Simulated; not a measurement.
## Where the states of SnP lie

```cif
data_structure
_symmetry_space_group_name_H-M 'I4mm'
_symmetry_Int_Tables_number 107
_cell_length_a 3.8310
_cell_length_b 3.8310
_cell_length_c 5.9630
_cell_angle_alpha 90.000
_cell_angle_beta 90.000
_cell_angle_gamma 90.000
_cell_volume 87.52
loop_
_atom_site_label
_atom_site_type_symbol
_atom_site_symmetry_multiplicity
_atom_site_Wyckoff_symbol
_atom_site_fract_x
_atom_site_fract_y
_atom_site_fract_z
_atom_site_occupancy
Sn1 Sn 2 a 0.00000 0.00000 0.00000 1
P1 P 2 a 0.00000 0.00000 0.42800 1
```

The runs use the primitive cell with vectors (-1.915, 1.915, 2.982), (1.915, -1.915, 2.982), (1.915, 1.915, -2.982) Å, to which the k mesh refers.

The cell is COD entry 4343767, as deposited and not checked against the literature; nothing was relaxed.

No spin–orbit coupling, which matters for the heavy atoms here.

The calculation used an electronic-structure code, DFT, PBE, all-electron LAPW, scalar-relativistic.

Sampling and basis: a Γ-centred 13×13×13 k mesh, Fermi–Dirac smearing of 0.05 eV, basis error target 0.5 meV/atom, no spin polarisation.

States per eV and cell, averaged over 0.4 eV, from -8.6 to 2.4 eV, with energies (bin centres) from the Fermi level; empty bins are left out. 

| E (eV) | total |
| --- | --- |
| -8.5 | 0.06 |
| -8.1 | 0.53 |
| -7.7 | 0.88 |
| -7.3 | 1.03 |
| -6.9 | 0.74 |
| -6.5 | 0.56 |
| -6.1 | 0.41 |
| -5.7 | 0.35 |
| -5.3 | 0.47 |
| -4.9 | 0.79 |
| -4.5 | 0.78 |
| -4.1 | 0.88 |
| -3.7 | 1.03 |
| -3.3 | 1.23 |
| -2.9 | 1.26 |
| -2.5 | 1.27 |
| -2.1 | 1.28 |
| -1.7 | 1.18 |
| -1.3 | 1.02 |
| -0.9 | 0.67 |
| -0.5 | 0.57 |
| -0.1 | 0.52 |
| 0.3 | 0.61 |
| 0.7 | 0.93 |
| 1.1 | 0.85 |
| 1.5 | 0.22 |
| 1.9 | 0.57 |
| 2.3 | 1.18 |

Run time: the run behind this (2 atoms in its input) took 76 s on one thread of Arm Neoverse V2, with a peak memory of 0.54 GiB. Launch command: `dft run input.yaml --threads 1 --pin off --max-ram 2048MiB --backend cpu --events-out ev --progress --plain --runs-dir out`. The host was shared, and the program was a development build.
